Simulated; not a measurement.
**Property card for CoPtO$_{2}$**

All numbers below come from an electronic-structure code, DFT PBEsol, scalar-relativistic, plane waves, PAW.

Settings: cutoff 420 eV, Γ-centred mesh 8×8×8 on the computed 16-atom cell, Gaussian smearing of 0.10 eV; no spin polarisation.

The structure is relaxed at this level of theory with its symmetry kept. Whether it is the stable form of this composition wasn't checked.

It takes space group R-3m (No. 166, trigonal). The conventional cell has a = 2.810 Å, b = 2.810 Å, c = 17.698 Å, α = 90.00°, β = 90.00°, γ = 120.00°. Co (site symmetry -3m) has 6 O at 1.89 Å as nearest neighbours. Pt (site symmetry -3m) has 2 O at 1.99 Å as nearest neighbours. O (site symmetry 3m) is surrounded by 3 Co at 1.89 Å and 1 Pt at 1.99 Å.

```json
{
  "Volume per atom": "10.09 Å³",
  "Formation energy from the elements' standard states (uncorrected)": "-0.910 eV/atom",
  "Kohn–Sham band gap": "none (metal)",
  "Density of states at the Fermi level": "2.15 states/eV per cell",
  "Löwdin character within 0.5 eV of the Fermi level": "Pt 5d 40 %, Co 3d 37 %, O 2p 11 %",
  "Bulk modulus": "259 GPa",
  "Its pressure derivative": "4.8"
}
```

Spin-orbit coupling is left out, which matters for the bands of heavy elements.

A ferromagnetic start lost its moments in a first run, so spin was left out; other magnetic orders weren't tried.

Cost: 9 runs of about 67 core-minutes in all, on Intel Xeon 6975P-C (Granite Rapids) (shared hosts).